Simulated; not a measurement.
# Stationary points along a deformation path in CdTe

Computed with DFT PBE, scalar-relativistic, plane waves, PAW. Settings: plane waves to 420 eV, k-mesh 8×8×8 (Γ-centred), Gaussian smearing 0.05 eV. Spin–orbit coupling is left out, which matters for the heavy elements here. No spin polarisation. Energies are free energies at this smearing, counted from the undisturbed cell; pressure is positive in compression.

Zero of the scan (as given, not relaxed at this level; it stands at 4.2 GPa):

```xyz
2
Lattice="0.0000 3.2050 3.2050 3.2050 0.0000 3.2050 3.2050 3.2050 0.0000" Properties=species:S:1:pos:R:3 pbc="T T T"
Cd    0.0000    0.0000    0.0000
Te    4.8075    4.8075    4.8075
```

At fixed volume and fractional coordinates, lengths along (0.577, 0.577, 0.577) are scaled against those across it; ρ is that ratio over its starting value. V = 32.922 Å³/atom. Δσ is the stress along the axis less the mean stress across it (compression positive).

```
    ρ  ΔE (meV/atom)  Δσ (GPa) space group
0.500         7008.7    218.04          R3m
0.600         2993.1    113.42          R3m
0.710         1091.1     56.22          R3m
0.850          198.1     19.49          R3m
1.000            0.0      0.00        F-43m
1.410          519.5    -18.40          R3m
2.000         1336.9    -14.45          R3m
```

**Question.** How does the stress give the slope of the energy, and where is the energy stationary?

**Answer.** Along the path d ln(length) is 2/3 d ln ρ on the axis and −1/3 d ln ρ across it, so dE/d ln ρ = −(2/3) V Δσ: the energy falls with ρ where Δσ is positive. Δσ vanishes or changes sign at ρ = 1.000 (F-43m), a minimum at 0.0 meV/atom. Pairs of stationary points between two samples would go unseen, and could change a minimum read from distant neighbours into a maximum. At ρ = 1.000 the cell is cubic, where symmetry alone makes the stress isotropic and the slope zero.

Forces appear on the atoms along this scan, and letting them relax would lower the energy and soften the response. The gap closes along the scan, which can put kinks into the curve.

Time and hardware: 7 of the runs behind this (PBE single point; inputs of 2 atoms) took 2.9 to 3.9 s of wall time each (median 3.8 s), on one thread of Arm Neoverse V2 or Intel Xeon 6975P-C (Granite Rapids). Launch command: `dft run input.yaml --threads 1 --pin off --max-ram 2560MiB --backend cpu --events-out ev --progress --plain --runs-dir out`. The hosts were shared, so the times are rough. The program was a development build.
